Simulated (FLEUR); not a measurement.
# HfS2 (P-3m1) in FLEUR: a series of runs

The runs below take HfS2 through band structure, equation of state, with PBE.

All numbers are computed with FLEUR MaX-R8.1 (patched build s14); they aren't measurements. Logs are shortened: lines on timing, memory, paths and dates and some standing lists are left out, and cuts for length are marked.

**Measured values to compare with.**

From “Stress-Tuned Optical Transitions in Layered 1T-MX2 (M= Hf, Zr, Sn; X= S, Se) Crystals”, 2022, arxiv:2210.12074, for a bulk crystal of HfS2: band gap 1.96 eV (indirect).

How close the calculation comes is told below.

## (1) Starting point

Symmetry: P-3m1, No. 164, trigonal system. The conventional cell has a = 3.640 Å, b = 3.640 Å, c = 6.056 Å, α = 90.00°, β = 90.00°, γ = 120.00°. Around Hf (site symmetry -3m) lie 6 S at 2.54 Å. Around S (site symmetry 3m) lie 3 Hf at 2.54 Å.

The cell is a database's computed one.

## (2) Band structure, PBE

Contents of inp.xml:

```xml
<?xml version="1.0" encoding="UTF-8" standalone="no"?>
<fleurInput fleurInputVersion="0.39">
   <comment>
      HfS2                                                                                                
   </comment>
   <calculationSetup>
      <cutoffs Kmax="4.0" Gmax="20.0" GmaxXC="20.0" numbands="0"/>
      <scfLoop itmax="60" minDistance="0.00001" maxIterBroyd="15" imix="Anderson" alpha="0.05" precondParam="0.0" spinf="2.0"/>
      <coreElectrons ctail="T" frcor="F" kcrel="0" coretail_lmax="0"/>
      <xcFunctional name="pbe" relativisticCorrections="F"/>
      <magnetism jspins="1"/>
      <soc l_soc="F" theta="0.0" phi="0.0" spav="F"/>
      <expertModes spex="0" secvar="F"/>
      <geometryOptimization l_f="F" forcealpha="1.0" forcemix="BFGS" epsdisp="0.00001" epsforce="0.00001"/>
      <ldaU l_linMix="F" mixParam="0.05" spinf="1.0"/>
   </calculationSetup>
   <cell>
      <bzIntegration valenceElectrons="38.0" mode="hist" fermiSmearingEnergy="0.00183747">
         <kPointListSelection listName="default-1"/>
         <!-- k-points included here -->
         <xi:include xmlns:xi="http://www.w3.org/2001/XInclude" href="kpts.xml"> </xi:include>
      </bzIntegration>
      <!-- symmetry operations included here -->
      <xi:include xmlns:xi="http://www.w3.org/2001/XInclude" href="sym.xml"> </xi:include>
      <bulkLattice scale="1.0">
         <bravaisMatrix>
[... 29 lines left out ...]
            <stateOccupation state="(3p3/2)" spinUp="1.333333" spinDown="1.333333"/>
         </electronConfig>
         <energyParameters s="3" p="3" d="3" f="4"/>
         <lo type="SCLO" l="0" n="3" eDeriv="2"/>
         <lo type="SCLO" l="1" n="3" eDeriv="2"/>
         <lo type="SCLO" l="2" n="3" eDeriv="2"/>
         <lo type="SCLO" l="3" n="4" eDeriv="2"/>
      </species>
   </atomSpecies>
   <atomGroups>
      <atomGroup species="Hafnium (Hf)">
         <relPos label="                   1">.0000000000 .0000000000 .0000000000</relPos>
         <force calculate="T" relaxXYZ="TTT"/>
      </atomGroup>
      <atomGroup species="Sulfur (S)">
         <relPos label="                   2">1.000/3.000 -1.000/3.000 .2360479500</relPos>
         <relPos label="                   3">-1.000/3.000 1.000/3.000 -.2360479500</relPos>
         <force calculate="T" relaxXYZ="TTT"/>
      </atomGroup>
   </atomGroups>
   <output dos="F" band="F" slice="F">
      <checks vchk="F" cdinf="F"/>
      <bandDOS minEnergy="-.5*Htr" maxEnergy="0.5*Htr" sigma="0.015" storeEVData="T"/>
      <vacuumDOS vacdos="F" integ="F" star="F" nstars="0" locx1="0.0" locy1="0.0" locx2="0.0" locy2="0.0" nstm="0" tworkf="0.0"/>
      <unfoldingBand unfoldBand="F" supercellX="1" supercellY="1" supercellZ="1"/>
      <plotting iplot="0" polar="F">
         <plot TwoD="T" vec1="  1.0  0.0  0.0" vec2="  0.0  1.0  0.0" vec3="  0.0  0.0  1.0" zero="  0.0  0.0  0.0" file="plot"/>
      </plotting>
      <chargeDensitySlicing numkpt="0" minEigenval="0.0" maxEigenval="0.0" nnne="0" pallst="F"/>
      <specialOutput eonly="F"/>
      <magneticCircularDichroism mcd="F" energyLo="-10.0" energyUp="0.0"/>
   </output>
  <!-- We include the file relax.xml here to enable relaxations (see documentation) -->
  <xi:include xmlns:xi="http://www.w3.org/2001/XInclude" href="relax.xml"> <xi:fallback/> </xi:include>
</fleurInput>
```

Contents of crystal.txt:

```
HfS2
&input cartesian=F /
3.6396641800  0.0000000000  0.0000000000
-1.8198320900  3.1520416411  0.0000000000
0.0000000000  0.0000000000  6.0555624700
1.8897261246
1.0 1.0 1.0

3
72 0.0000000000  0.0000000000  0.0000000000
16 0.3333333333  0.6666666667  0.2360479500
16 0.6666666667  0.3333333333  0.7639520500

&kpt div1=8 div2=8 div3=5 gamma=T /
```

Contents of inp.xml (bands):

```
<?xml version="1.0" encoding="UTF-8" standalone="no"?>
<fleurInput fleurInputVersion="0.39">
   <comment>
      HfS2                                                                                                
   </comment>
   <calculationSetup>
      <cutoffs Kmax="4.0" Gmax="20.0" GmaxXC="20.0" numbands="0"/>
      <scfLoop itmax="60" minDistance="0.00001" maxIterBroyd="15" imix="Anderson" alpha="0.05" precondParam="0.0" spinf="2.0"/>
      <coreElectrons ctail="T" frcor="F" kcrel="0" coretail_lmax="0"/>
      <xcFunctional name="pbe" relativisticCorrections="F"/>
      <magnetism jspins="1"/>
      <soc l_soc="F" theta="0.0" phi="0.0" spav="F"/>
      <expertModes spex="0" secvar="F"/>
      <geometryOptimization l_f="F" forcealpha="1.0" forcemix="BFGS" epsdisp="0.00001" epsforce="0.00001"/>
      <ldaU l_linMix="F" mixParam="0.05" spinf="1.0"/>
   </calculationSetup>
   <cell>
      <bzIntegration valenceElectrons="38.0" mode="hist" fermiSmearingEnergy="0.00183747">
         <kPointListSelection listName="path-1"/>
         <!-- k-points included here -->
         <xi:include xmlns:xi="http://www.w3.org/2001/XInclude" href="kpts.xml"> </xi:include>
      </bzIntegration>
      <!-- symmetry operations included here -->
      <xi:include xmlns:xi="http://www.w3.org/2001/XInclude" href="sym.xml"> </xi:include>
      <bulkLattice scale="1.0">
         <bravaisMatrix>
[... 30 lines left out ...]
         </electronConfig>
         <energyParameters s="3" p="3" d="3" f="4"/>
         <lo type="SCLO" l="0" n="3" eDeriv="2"/>
         <lo type="SCLO" l="1" n="3" eDeriv="2"/>
         <lo type="SCLO" l="2" n="3" eDeriv="2"/>
         <lo type="SCLO" l="3" n="4" eDeriv="2"/>
      </species>
   </atomSpecies>
   <atomGroups>
      <atomGroup species="Hafnium (Hf)">
         <relPos label="                   1">.0000000000 .0000000000 .0000000000</relPos>
         <force calculate="T" relaxXYZ="TTT"/>
      </atomGroup>
      <atomGroup species="Sulfur (S)">
         <relPos label="                   2">1.000/3.000 -1.000/3.000 .2360479500</relPos>
         <relPos label="                   3">-1.000/3.000 1.000/3.000 -.2360479500</relPos>
         <force calculate="T" relaxXYZ="TTT"/>
      </atomGroup>
   </atomGroups>
   <output dos="F" band="T" slice="F">
      <checks vchk="F" cdinf="F"/>
      <bandDOS minEnergy="-.5*Htr" maxEnergy="0.5*Htr" sigma="0.015" storeEVData="T"/>
      <vacuumDOS vacdos="F" integ="F" star="F" nstars="0" locx1="0.0" locy1="0.0" locx2="0.0" locy2="0.0" nstm="0" tworkf="0.0"/>
      <unfoldingBand unfoldBand="F" supercellX="1" supercellY="1" supercellZ="1"/>
      <plotting iplot="0" polar="F">
         <plot TwoD="T" vec1="  1.0  0.0  0.0" vec2="  0.0  1.0  0.0" vec3="  0.0  0.0  1.0" zero="  0.0  0.0  0.0" file="plot"/>
      </plotting>
      <chargeDensitySlicing numkpt="0" minEigenval="0.0" maxEigenval="0.0" nnne="0" pallst="F"/>
      <specialOutput eonly="F"/>
      <magneticCircularDichroism mcd="F" energyLo="-10.0" energyUp="0.0"/>
   </output>
  <!-- We include the file relax.xml here to enable relaxations (see documentation) -->
  <xi:include xmlns:xi="http://www.w3.org/2001/XInclude" href="relax.xml"> <xi:fallback/> </xi:include>
</fleurInput>
```

Potentials or basis: all-electron, FLAPW.

The run is started by

```bash
inpgen -f crystal.txt -profile fast
# inp.xml edited to the form shown
fleur
fleur   # second run, on inp.xml (bands)
```

The program printed:

```text
Welcome to FLEUR        (www.flapw.de)
      MaX-Release 8.1          (www.max-centre.eu)

 ========== k-point set info ==========
 Selected k-point list: default-1
 k-point list type: mesh
 8 x 8 x 5
 Number of k points: 40

 ------------Calculation Setup---------------------------
 Number of OMP-threads    :            1
 Number of basis functions:          621
 Approximate size of matrices (H+S) per k-point:         0.006 GB
 --------------------------------------------------------
 Iteration:     1   Distance:      10.54037211 me/bohr^3
 Iteration:     2   Distance:       9.43465506 me/bohr^3
 Iteration:     3   Distance:       4.93025873 me/bohr^3
 Iteration:     4   Distance:       3.13212986 me/bohr^3
 Iteration:     5   Distance:       2.10618606 me/bohr^3
 Iteration:     6   Distance:       0.53908847 me/bohr^3
 Iteration:     7   Distance:       0.48710989 me/bohr^3
 Iteration:     8   Distance:       0.24728213 me/bohr^3
 Iteration:     9   Distance:       0.04153964 me/bohr^3
 Iteration:    10   Distance:       0.02130569 me/bohr^3
 Iteration:    11   Distance:       0.00531040 me/bohr^3
 Iteration:    12   Distance:       0.00512562 me/bohr^3
 Iteration:    13   Distance:       0.00047215 me/bohr^3
 Iteration:    14   Distance:       0.00021869 me/bohr^3
 Iteration:    15   Distance:       0.00003885 me/bohr^3
 Iteration:    16   Distance:       0.00003576 me/bohr^3
 Iteration:    17   Distance:       0.00002574 me/bohr^3
 Iteration:    18   Distance:       0.00000934 me/bohr^3

 ********************************************************************
 Run finished successfully
 Stop message:
   all done
 ********************************************************************
```

output (bands):

```text
Welcome to FLEUR        (www.flapw.de)
      MaX-Release 8.1          (www.max-centre.eu)

 ========== k-point set info ==========
 Selected k-point list: path-1
 k-point list type: path
 Number of k points: 60

 ------------Calculation Setup---------------------------
 Number of OMP-threads    :            1
 Number of basis functions:          621
 Approximate size of matrices (H+S) per k-point:         0.006 GB
 --------------------------------------------------------
 Fermi energy correction for insulators:
 No automatic correction of the Fermi energy has been performed.

 Note: Band structure data (together with different weights) is also stored in the banddos.hdf file.
       A convenient way of extracting and plotting the data from that file is by making use of the

 ********************************************************************
 Run finished successfully
 Stop message:
   Charge density postprocessing done.
 ********************************************************************
```

out.xml (last iteration):

```text
<iteration numberForCurrentRun="   18" overallNumber="   18">
         <energyParameters units="Htr">
            <atomicEP atomType="1" spin="1" branch="6s" branchLowest="-2.05" branchHighest="1.81" value="0.0674520221"/>
            <atomicEP atomType="1" spin="1" branch="6p" branchLowest="-0.84" branchHighest="2.68" value="0.2005515611"/>
            <atomicEP atomType="1" spin="1" branch="5d" branchLowest="-7.19" branchHighest="0.73" value="0.2157499301"/>
            <atomicEP atomType="1" spin="1" branch="4f" branchLowest="-9.99" branchHighest="-0.22" value="-0.2023120784"/>
            <loAtomicEP atomType="1" spin="1" branch="5s" branchLowest="-18.41" branchHighest="-2.05" value="-2.0692283232"/>
            <loAtomicEP atomType="1" spin="1" branch="5p" branchLowest="-13.51" branchHighest="-0.84" value="-0.9346385865"/>
            <loAtomicEP atomType="1" spin="1" branch="5d" branchLowest="-7.19" branchHighest="0.73" value="0.2119214739"/>
            <loAtomicEP atomType="1" spin="1" branch="4f" branchLowest="-9.99" branchHighest="-0.22" value="-0.2297773532"/>
            <atomicEP atomType="2" spin="1" branch="3s" branchLowest="-7.30" branchHighest="1.03" value="-0.3319502647"/>
            <atomicEP atomType="2" spin="1" branch="3p" branchLowest="-5.27" branchHighest="1.62" value="-0.0740565729"/>
            <atomicEP atomType="2" spin="1" branch="3d" branchLowest="-9.99" branchHighest="2.21" value="0.1482264857"/>
            <atomicEP atomType="2" spin="1" branch="4f" branchLowest="-9.99" branchHighest="5.23" value="0.3147241867"/>
            <loAtomicEP atomType="2" spin="1" branch="3s" branchLowest="-7.30" branchHighest="1.03" value="-0.3319502647"/>
            <loAtomicEP atomType="2" spin="1" branch="3p" branchLowest="-5.27" branchHighest="1.62" value="-0.0744111709"/>
            <loAtomicEP atomType="2" spin="1" branch="3d" branchLowest="-9.99" branchHighest="2.21" value="0.1482233394"/>
            <loAtomicEP atomType="2" spin="1" branch="4f" branchLowest="-9.99" branchHighest="5.23" value="0.3147229711"/>
         </energyParameters>
         <eigenvalues>
            <eigenvaluesAt spin="1" ikpt="1" k_x="0.00000000" k_y="0.00000000" k_z="0.00000000">
                      -2.0693963661       -0.9177548152       -0.9134618584       -0.9134618584       -0.2705814681
                      -0.2364434988       -0.2303455636       -0.2295883950       -0.2295883950       -0.2293452289
                      -0.2293452289       -0.2287749590       -0.2027573734        0.0404235350        0.1061029178
                       0.1061029178        0.2054502647        0.2062700538        0.2062700538        0.2816734837
                       0.2816734837        0.3066461884        0.4100763706        0.4124536352        0.4124536352
                       0.4238997907        0.5594552979        0.5594552979        0.6359108477        0.6843380161
[... 35 lines left out ...]
            <totalCharge value="38.0000000000"/>
         </valenceDensity>
         <coreStates atomType="     1" atomicNumber=" 72" spin="1" kinEnergy="  16349.5577929903" eigValSum="  -9229.4585498269" lostElectrons=" 0.000002">
            <state n="1" l="0" j="0.5" energy="-2395.7319549020" weight="1.0000000000"/>
            <state n="2" l="0" j="0.5" energy="-409.1311219377" weight="1.0000000000"/>
            <state n="2" l="1" j="0.5" energy="-390.6955534776" weight="1.0000000000"/>
            <state n="2" l="1" j="1.5" energy="-346.8914221599" weight="2.0000000000"/>
            <state n="3" l="0" j="0.5" energy="-92.9205071907" weight="1.0000000000"/>
            <state n="3" l="1" j="0.5" energy="-84.7562377342" weight="1.0000000000"/>
            <state n="3" l="1" j="1.5" energy="-75.3682972798" weight="2.0000000000"/>
            <state n="4" l="0" j="0.5" energy="-18.4112180414" weight="1.0000000000"/>
            <state n="3" l="2" j="1.5" energy="-61.5672124609" weight="2.0000000000"/>
            <state n="3" l="2" j="2.5" energy="-59.5199745155" weight="3.0000000000"/>
            <state n="4" l="1" j="0.5" energy="-15.0674012057" weight="1.0000000000"/>
            <state n="4" l="1" j="1.5" energy="-12.9193041908" weight="2.0000000000"/>
            <state n="4" l="2" j="1.5" energy="-7.4285728462" weight="2.0000000000"/>
            <state n="4" l="2" j="2.5" energy="-7.0352463342" weight="3.0000000000"/>
         </coreStates>
         <coreStates atomType="     2" atomicNumber=" 16" spin="1" kinEnergy="    387.5557703747" eigValSum="   -222.0861297317" lostElectrons=" 0.000718">
            <state n="1" l="0" j="0.5" energy="-87.9229547710" weight="1.0000000000"/>
            <state n="2" l="0" j="0.5" energy="-7.3022161131" weight="1.0000000000"/>
            <state n="2" l="1" j="0.5" energy="-5.3035303941" weight="1.0000000000"/>
            <state n="2" l="1" j="1.5" energy="-5.2571817938" weight="2.0000000000"/>
         </coreStates>
         <allElectronCharges>
            <spinDependentCharge spin="1" total="104.0000000" interstitial="7.3063313" mtSpheres="96.6936687"/>
            <totalCharge value="103.9999999905"/>
         </allElectronCharges>
         <totalEnergy                                    value="   -15896.4012563504" units="Htr">
            <sumOfEigenvalues                            value="    -9685.9565403030">
               <coreElectrons value="-9673.6308092902"/>
               <valenceElectrons value="-12.3257310128"/>
            </sumOfEigenvalues>
            <densityCoulombPotentialIntegral value="-26906.8850062069"/>
            <densityEffectivePotentialIntegral value="-27378.6682643194"/>
            <chargeDenXCDenIntegral value="-361.2583923067"/>
            <FockExchangeEnergyValence value="0.0000000000"/>
            <FockExchangeEnergyCore value="0.0000000000"/>
            <atomTypeDependentContributions atomType="1">
               <electronNucleiInteractionDifferentMTs value="18780.3954166417"/>
               <MadelungTerm value="-34.6339876240"/>
            </atomTypeDependentContributions>
            <atomTypeDependentContributions atomType="2">
               <electronNucleiInteractionDifferentMTs value="936.3869497879"/>
               <MadelungTerm value="-22.9957309031"/>
            </atomTypeDependentContributions>
            <tkbTimesEntropy value="0.0000000000"/>
            <freeEnergy value="-15896.4012563504"/>
            <extrapolationTo0K value="-15896.4012563504"/>
         </totalEnergy>
         <densityConvergence units="me/bohr^3">
            <chargeDensity spin="1" distance="0.0000093353"/>
         </densityConvergence>
      </iteration>
```

Wall time 51 s (1 thread of Intel Xeon 6975P-C (Granite Rapids), shared host); peak memory 0.09 GiB.

What came out:

```
Free energy                                           : -432563.1145 eV
Band gap on the k mesh                                : 1.20 eV, indirect (least direct gap 1.92 eV)
Band gap along the path                               : 1.17 eV, indirect (least direct gap 1.97 eV)
Valence electrons inside the program's atomic spheres : Hf 23.85; S 3.42 (radii Hf 2.59, S 1.85 bohr)
```

Levels at the corners of the path, in eV from the valence-band top:
```csv
point,band 15,band 16,band 17,band 18,band 19,band 20,band 21,band 22,band 23,band 24
Γ,-2.76,-2.76,-0.06,-0.04,-0.04,2.02,2.02,2.69,5.51,5.57
M,-2.85,-2.45,-2.39,-1.75,-1.24,1.32,4.06,4.06,6.36,6.46
K,-3.46,-3.46,-2.03,-2.03,-1.63,2.62,3.74,3.74,5.73,5.73
Γ,-2.76,-2.76,-0.06,-0.04,-0.04,2.02,2.02,2.69,5.51,5.57
A,-2.74,-2.74,-1.59,-0.12,-0.12,1.99,1.99,2.95,5.89,5.89
L,-3.31,-2.56,-2.28,-1.06,-0.91,1.17,4.05,4.10,5.85,6.03
H,-3.60,-3.60,-2.03,-1.76,-1.76,2.78,3.45,3.45,6.22,6.22
A,-2.74,-2.74,-1.59,-0.12,-0.12,1.99,1.99,2.95,5.89,5.89
L,-3.31,-2.56,-2.28,-1.06,-0.91,1.17,4.05,4.10,5.85,6.03
M,-2.85,-2.45,-2.39,-1.75,-1.24,1.32,4.06,4.06,6.36,6.46
K,-3.46,-3.46,-2.03,-2.03,-1.63,2.62,3.74,3.74,5.73,5.73
H,-3.60,-3.60,-2.03,-1.76,-1.76,2.78,3.45,3.45,6.22,6.22
```

Core levels (eV from the Fermi level):
| atom | levels |
| --- | --- |
| 1 Hf | 1s1/2 -65196.8, 2s1/2 -11138.7, 2p1/2 -10637.0, 2p3/2 -9445.0, 3s1/2 -2534.1, 3p1/2 -2312.0, 3p3/2 -2056.5, 4s1/2 -506.6, 3d3/2 -1681.0, 3d5/2 -1625.3, 4p1/2 -415.7, 4p3/2 -357.2, 4d3/2 -207.8, 4d5/2 -197.1 |
| 2 S | 1s1/2 -2398.2, 2s1/2 -204.4, 2p1/2 -150.0, 2p3/2 -148.7 |
| 3 S | 1s1/2 -2398.2, 2s1/2 -204.4, 2p1/2 -150.0, 2p3/2 -148.7 |

Caveat: spin-orbit coupling is left out, which moves the levels of the heavy elements.

(Continued in part 2 of 2.)
